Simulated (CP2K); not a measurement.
## NbC (Niobocarbide) under changes of volume

One of the cells (11.158 Å³/atom); the others are scaled copies at fixed shape and fractional positions:

```xyz
2
Lattice="3.1601 0.0000 0.0000 1.5801 2.7368 0.0000 1.5801 0.9123 2.5802" Properties=species:S:1:pos:R:3 pbc="T T T"
Nb    0.0000    0.0000    0.0000
C     3.1601    1.8245    1.2901
```

```yaml
Program: CP2K 2026.2
Functional: PBE
Potentials_or_basis: POTENTIAL_UZH Nb GTH-PBE-q13, C GTH-PBE-q4; TZVP-MOLOPT-PBE-GTH basis
Density_cutoff: 6123 eV
k_mesh: 10 × 10 × 10
Occupations: fermi-dirac, width 0.05 eV
Spin: no spin polarisation
```

```tsv
volume (Å³/atom)	energy over the lowest point (meV/atom)	pressure (GPa)
10.488	73.12	28.6
10.711	39.27	20.2
10.934	16.53	12.6
11.158	3.76	5.8
11.381	0.00	-0.3
11.604	?	?
11.827	16.02	-10.8
```

Task: What does the run at 11.604 Å³/atom give?

Result: Energy over the lowest point 4.35 meV/atom; pressure -5.8 GPa.

Worked out: A Birch-Murnaghan fit of order 3 (a polynomial in V^(-2/3)) to the other rows has its minimum at 11.37 Å³/atom with B0 = V·E''(V) = 298 GPa and B' = 4.3. It gives 4.37 meV/atom at 11.604 Å³/atom, against the run's 4.35, and -dE/dV = -5.8 GPa, against -5.8.

Energies are extrapolated to zero smearing.

Caveats: the basis of atomic orbitals isn't converged, which shifts pressures, moduli and gaps.

Timing: 7 timed runs behind this (PBE single point; inputs of 2 atoms) took 80 s to 2.2 min of wall time each (median 2 min), on one thread of Arm Neoverse V1. Launch command: `OMP_NUM_THREADS=1 cp2k.psmp -i nbc_eos.inp -o nbc_eos.out`. The hosts were shared, so the times are rough.
